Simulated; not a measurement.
input.yaml

```yaml
crystal:
  lattice:
    - [3.19007562, 0.0, 0.0]
    - [0.0, 3.86656054, 0.0]
    - [0.0, 0.0, 7.95246044]
  atoms:
    - { symbol: Cr, position: [0.0, 0.0, 0.10604032], spin: 3.0 }
    - { symbol: Cr, position: [0.5, 0.5, 0.89395968], spin: 3.0 }
    - { symbol: Cl, position: [0.0, 0.5, 0.68142194] }
    - { symbol: Cl, position: [0.5, 0.0, 0.31857806] }
    - { symbol: O, position: [0.5, 0.0, 0.9478179] }
    - { symbol: O, position: [0.0, 0.5, 0.0521821] }
basis:
  ecutwfc: 420
kpoints:
  mp_grid: { grid: [6, 6, 2] }
hamiltonian:
  xc: pbe
  dispersion: d3bj
scf:
  occupations: { method: gaussian, width: 0.1 }
  lower_state_search: "off"
output:
  forces: true
  stress: true
  eigenvalues: true
  populations: true
magnetization:
  spin_polarized: true
```

Command:
```bash
dft run input.yaml --threads 2 --pin off --max-ram 5120MiB --backend cpu --events-out ev --progress --plain --runs-dir out
```

Level of theory: DFT PBE+D3(BJ), scalar-relativistic, plane waves, PAW.

Abridged output:

```
Pseudopotentials: kind: paw
Pseudopotential: Cr, paw, valence charge 14, recommended cutoff 420 eV (normal)
Pseudopotential: Cl, paw, valence charge 7, recommended cutoff 420 eV (normal)
Pseudopotential: O, paw, valence charge 6, recommended cutoff 420 eV (normal)
Functional definition: PBE
Crystal: 6 atoms, lattice volume = 98.091 Å³
Basis set: ecut = 420 eV, 1949 PW (Γ), exchange–correlation on 48×54×108 points (8 copies of the dense FFT grid, shifted against one another)
Bands: 36, of which v1, the nominal top of the filled ones, is band 27 counted from 1 (26 counted from 0)
Symmetry: 8 space group operations
Space group: Pmmn (ITA 59), of the structure as read, at distance tolerance 4.6e-5 Å
Magnetic group: BNS 59.405 (UNI 503), of the structure as read, at distance tolerance 4.6e-5 Å
k-points: 32 of 72
Initial density: superposition of atomic densities (chi_scale 0.1, normalization cell, long waves kept (reshape's long-wave potential 0.72 eV rms))
Starting moments: Σ|m| = 6 μB on 2 of 6 sites
Initial wavefunctions: pseudopotential atomic-orbital guess
Functional: x = pbe(κ = 0.804, μ = 0.21951497), c = pbe(β = 0.06672455)
SCF iter   1: F=—  HF=-10057.929873 eV  |F-HF|=—  |Δ(HF+E_count)|=         —  Δρ=7.81e-2 (↑7.81e-2 ↓4.41e-2) dr2=4.47e1  dr2_m=6.39e-1  M=5.639 μB ∫|m|=6.187 μB  β_m=0.30  ethr=3.10e-3  ⟨swp⟩=6.2  Hψ=9340  notcnv=0
spin=Collinear: Kerker preconditioning applied to the charge; magnetization (m = ρ↑ − ρ↓) channel mixes plain (no charge-response kernel on spin).
SCF iter   2: F=—  HF=-10055.702034 eV  |F-HF|=—  |Δ(HF+E_count)|=    2.23e0  Δρ=3.20e-2 (↑3.09e-2 ↓3.20e-2) dr2=6.23e0  dr2_m=3.97e-1  M=5.994 μB ∫|m|=6.255 μB  β_m=0.30  ethr=3.10e-3  ⟨swp⟩=2.7  Hψ=4978  notcnv=0  defer=102
Mixer restart at iter 2: flushing history
spin=Collinear: Resta preconditioning applied to the charge; magnetization (m = ρ↑ − ρ↓) channel mixes plain (no charge-response kernel on spin).
spin-set hold released at iteration 2 (the charge has settled, or the pull on large starting moments outlasts its swing): the magnetisation degrees of freedom join the quasi-Newton model from the next iteration; the mixer history was flushed
SCF iter   3: F=—  HF=-10055.229532 eV  |F-HF|=—  |Δ(HF+E_count)|=   4.73e-1  Δρ=2.27e-2 (↑2.27e-2 ↓2.13e-2) dr2=2.46e0  dr2_m=2.37e-1  M=6.000 μB ∫|m|=6.236 μB  β_m=0.54  ethr=3.10e-3  ⟨swp⟩=2.1  Hψ=3472  notcnv=0  defer=113
SCF iter   4: F=—  HF=-10055.107784 eV  |F-HF|=—  |Δ(HF+E_count)|=   1.22e-1  Δρ=9.40e-3 (↑8.98e-3 ↓9.40e-3) dr2=4.15e-1  dr2_m=1.40e-2  M=6.000 μB ∫|m|=6.193 μB  β_m=0.54  ethr=3.10e-3  ⟨swp⟩=2.2  Hψ=3413  notcnv=0  defer=114
SCF iter   5: F=—  HF=-10055.062475 eV  |F-HF|=—  |Δ(HF+E_count)|=   4.53e-2  Δρ=3.74e-3 (↑3.74e-3 ↓3.16e-3) dr2=6.21e-2  dr2_m=6.59e-4  M=6.000 μB ∫|m|=6.188 μB  β_m=0.56  ethr=7.69e-4  ⟨swp⟩=2.8  Hψ=4608  notcnv=0  defer=120
SCF iter   6: F=—  HF=-10055.055664 eV  |F-HF|=—  |Δ(HF+E_count)|=   6.81e-3  Δρ=2.06e-3 (↑2.06e-3 ↓1.28e-3) dr2=1.23e-2  dr2_m=6.22e-4  M=6.000 μB ∫|m|=6.174 μB  β_m=0.66  ethr=1.15e-4  ⟨swp⟩=2.9  Hψ=4066  notcnv=0  defer=120
SCF iter   7: F=—  HF=-10055.059425 eV  |F-HF|=—  |Δ(HF+E_count)|=   3.76e-3  Δρ=6.70e-4 (↑6.20e-4 ↓6.70e-4) dr2=3.15e-3  dr2_m=2.88e-5  M=6.000 μB ∫|m|=6.171 μB  β_m=0.77  ethr=2.28e-5  ⟨swp⟩=2.4  Hψ=3211  notcnv=0  defer=120
SCF iter   8: F=—  HF=-10055.061351 eV  |F-HF|=—  |Δ(HF+E_count)|=   1.93e-3  Δρ=1.86e-4 (↑1.86e-4 ↓1.70e-4) dr2=1.66e-4  dr2_m=2.43e-6  M=6.000 μB ∫|m|=6.167 μB  β_m=0.88  ethr=5.82e-6  ⟨swp⟩=2.0  Hψ=3046  notcnv=0  defer=120
SCF iter   9: F=—  HF=-10055.061586 eV  |F-HF|=—  |Δ(HF+E_count)|=   2.34e-4  Δρ=6.35e-5 (↑5.33e-5 ↓6.35e-5) dr2=1.35e-5  dr2_m=9.58e-8  M=6.000 μB ∫|m|=6.167 μB  β_m=0.94  ethr=3.07e-7  ⟨swp⟩=2.0  Hψ=3153  notcnv=0  defer=120
SCF iter  10: F=—  HF=-10055.061469 eV  |F-HF|=—  |Δ(HF+E_count)|=   1.16e-4  Δρ=1.10e-5 (↑9.24e-6 ↓1.10e-5) dr2=5.62e-7  dr2_m=9.19e-9  M=6.000 μB ∫|m|=6.167 μB  β_m=0.97  ethr=2.49e-8  ⟨swp⟩=2.0  Hψ=3130  notcnv=0  defer=120
SCF iter  11: F=—  HF=-10055.061470 eV  |F-HF|=—  |Δ(HF+E_count)|=   1.15e-6  Δρ=6.55e-6 (↑6.55e-6 ↓4.28e-6) dr2=1.39e-7  dr2_m=1.95e-9  M=6.000 μB ∫|m|=6.168 μB  β_m=0.99  ethr=1.85e-10  ⟨swp⟩=12.7  Hψ=10849  notcnv=0
SCF iter  12: F=-10055.061470 eV  HF=-10055.061470 eV  |F-HF|=4.27e-9  |Δ(HF+E_count)|=   2.33e-8  Δρ=2.37e-6 (↑2.37e-6 ↓1.59e-6) dr2=1.35e-8  dr2_m=1.93e-10  M=6.000 μB ∫|m|=6.168 μB  ethr=1.85e-10  ⟨swp⟩=4.6  Hψ=6904  notcnv=0
SCF 1 converged in 12 iterations: F = -10055.061470 eV  dr2 = 1.35e-8
SCF converged after 12 iterations
Magnetization: 6.0000 μB (30.0000 up, 24.0000 down)
Absolute magnetization: 6.1688 μB (∫|ρ↑−ρ↓|, with the PAW one-centre terms)
Spin contamination: 0.0449 ħ² per cell (⟨S²⟩ above its minimum at these occupations)
Per-site moments (μB) at R_I (Å): [(2.40251286, 0.81681438), (2.40251286, 0.81681438), (0.01435071, 0.95864456), (0.01435071, 0.95864456), (0.00969225, 0.81681438), (0.00969225, 0.81681438)]
Free energy (F): -10055.061470 eV
Harris-Foulkes:  -10055.061470 eV  (|F-HF|=4.27e-9)
Internal energy: -10055.061470 eV  (E = F + TS)
E sigma→0 (E₀):  -10055.061470 eV
Fermi energy:    7.326400 eV
--- Per-component energies (eV) ---
  E_band       = -683.661635
  E_kinetic    = 1352.774671
  E_local      = -8287.497112  (includes V_loc(G=0)·N_el)
  E_nonlocal   = 315.549318
  E_hartree    = 3632.312940
  E_xc         = -638.207451
  E_vxc        = -784.628465  (∫ρ·V_xc dr)
  E_paw        = -4026.883467  (= ΣΔE_a)
  E_vpaw       = -544.488222  (= ΣTr[D̂ρ^β])
  E_aug_tail   = 0.005830  (compensation charges beyond the density's cutoff)
  E_ewald      = -2401.944835
  E_disp       = -1.171363  (pairwise vdW)
  E_smearing   =  0.000000  (= −TS)
--- Forces (eV/Å), atoms counted from 1 ---
  atom   1  Cr     0.00000000     0.00000000     0.09031582
  atom   2  Cr     0.00000000     0.00000000    -0.09031582
  atom   3  Cl     0.00000000     0.00000000    -0.04186606
  atom   4  Cl     0.00000000     0.00000000     0.04186606
  atom   5  O      0.00000000     0.00000000    -0.00051852
  atom   6  O      0.00000000     0.00000000     0.00051852
--- Stress (GPa, compression-positive) ---
       -0.020375       0.000000       0.000000
        0.000000      -0.379322       0.000000
        0.000000       0.000000       0.059884
  P = ⅓ Tr σ = -0.1133 GPa (-1.133 kbar)
--- Band table (eV; the first three rows and the last of 64) ---
  k-point 0 ↑: bands = ["-66.3600", "-66.3437", "-37.7320", "-37.7249", "-37.7119", "-37.6715", "-37.6701", "-37.6639", "-13.0390", "-11.7747", "-8.8109", "-8.7406", "0.0842", "0.4686", "1.0754", "1.1049", "2.4329", "2.7943", "3.5429", "3.6405", "3.6992", "3.9135", "4.0145", "4.6548", "4.9602", "5.4556", "5.7827", "5.8070", "6.5180", "6.8839", "7.8968", "8.3615", "8.6956", "8.6974", "11.6098", "13.4353"]
  k-point 1 ↑: bands = ["-66.3600", "-66.3437", "-37.7320", "-37.7249", "-37.7119", "-37.6715", "-37.6701", "-37.6639", "-13.0383", "-11.7747", "-8.9013", "-8.6468", "0.0843", "0.2968", "1.1061", "1.2456", "2.4185", "3.3164", "3.4009", "3.4588", "3.6978", "3.7412", "3.9917", "4.5801", "4.9603", "5.4714", "5.7827", "5.8164", "6.4221", "6.9690", "7.8242", "8.4228", "8.6319", "8.7769", "12.6112", "12.8329"]
  k-point 2 ↑: bands = ["-66.3589", "-66.3447", "-37.7376", "-37.7297", "-37.7090", "-37.6740", "-37.6663", "-37.6627", "-12.9056", "-11.7898", "-8.7815", "-8.7230", "-0.2137", "0.7498", "1.0156", "1.1184", "2.2296", "2.6615", "3.0871", "3.3307", "3.6322", "3.9212", "4.0049", "4.3233", "5.4735", "5.4767", "5.8707", "5.8874", "6.2485", "6.4805", "8.2903", "8.7315", "8.7359", "8.9195", "12.2515", "13.9915"]
  k-point 31 ↓: bands = ["-63.3599", "-63.3599", "-34.8938", "-34.8938", "-34.7514", "-34.7514", "-34.7303", "-34.7303", "-11.8817", "-11.8817", "-8.1613", "-8.1613", "-0.1311", "-0.1311", "1.7539", "1.7539", "2.2709", "2.2709", "2.3727", "2.3727", "3.0815", "3.0815", "3.9956", "3.9956", "8.7128", "8.7128", "9.1031", "9.1031", "9.4305", "9.4305", "10.0091", "10.0091", "10.7045", "10.7045", "14.2158", "14.2158"]
--- Löwdin populations: 6 sites ---
  site symbol q [e]    m [muB]
     0     Cr     12.8744     2.8885
     1     Cr     12.8744     2.8885
     2     Cl      7.2615     0.0353
     3     Cl      7.2615     0.0353
     4      O      6.7266     0.0283
     5      O      6.7266     0.0283
  spilling = 0.005093 (of n_electrons = 54.000000)
```

Self-consistency was reached.

It took 20 s on 2 threads of Arm Neoverse N1 (shared host), peak memory 0.47 GiB.

The k mesh is coarse. Moments started parallel, and an antiferromagnetic order may lie lower.